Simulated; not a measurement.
# CaCl2 (Hydrophilite): the effect of functional

The system is CaCl2 (Hydrophilite).

```
Ca Cl
1.0
     6.24000    0.00000    0.00000
     0.00000    6.43000    0.00000
     0.00000    0.00000    4.20000
Ca Cl
2 4
Direct
  0.50000 0.50000 0.50000
  0.00000 0.00000 0.00000
  0.22500 0.82500 0.50000
  0.77500 0.17500 0.50000
  0.72500 0.67500 0.00000
  0.27500 0.32500 0.00000
```

Alike in all runs:

```yaml
Program: an electronic-structure code
Task: band structure
Potentials_or_basis: all-electron LAPW, scalar-relativistic
Basis_error_allowed: 0.002 eV/atom
k_mesh: 5 × 4 × 6
Occupations: fermi-dirac, width 0.05 eV
Spin: no spin polarisation
```

Question: One run gave: gap on the mesh 5.97 eV; pressure 0.0 GPa; largest force 0.17 eV/Å. Which functional did it use?
A. r2SCAN
B. LDA
C. PBEsol

Answer: A.

```csv
functional,cutoff,gap on the mesh (eV),pressure (GPa),largest force (eV/Å)
PBEsol,177 eV,5.29,-0.9,0.20
LDA,177 eV,5.11,-2.7,0.22
r2SCAN,178 eV,5.97,0.0,0.17
```

A k mesh can miss the band edges.

Not every run made on this cell is shown here.

Wall time of the runs with 6 atoms in the input: LDA band structure, 7.8 s; PBEsol band structure, 8.1 s; r2SCAN band structure, 8.9 s. They ran on 4 threads of Intel Xeon 6975P-C (Granite Rapids). This isn't a like-for-like benchmark. The hosts were shared, and the program was a development build.
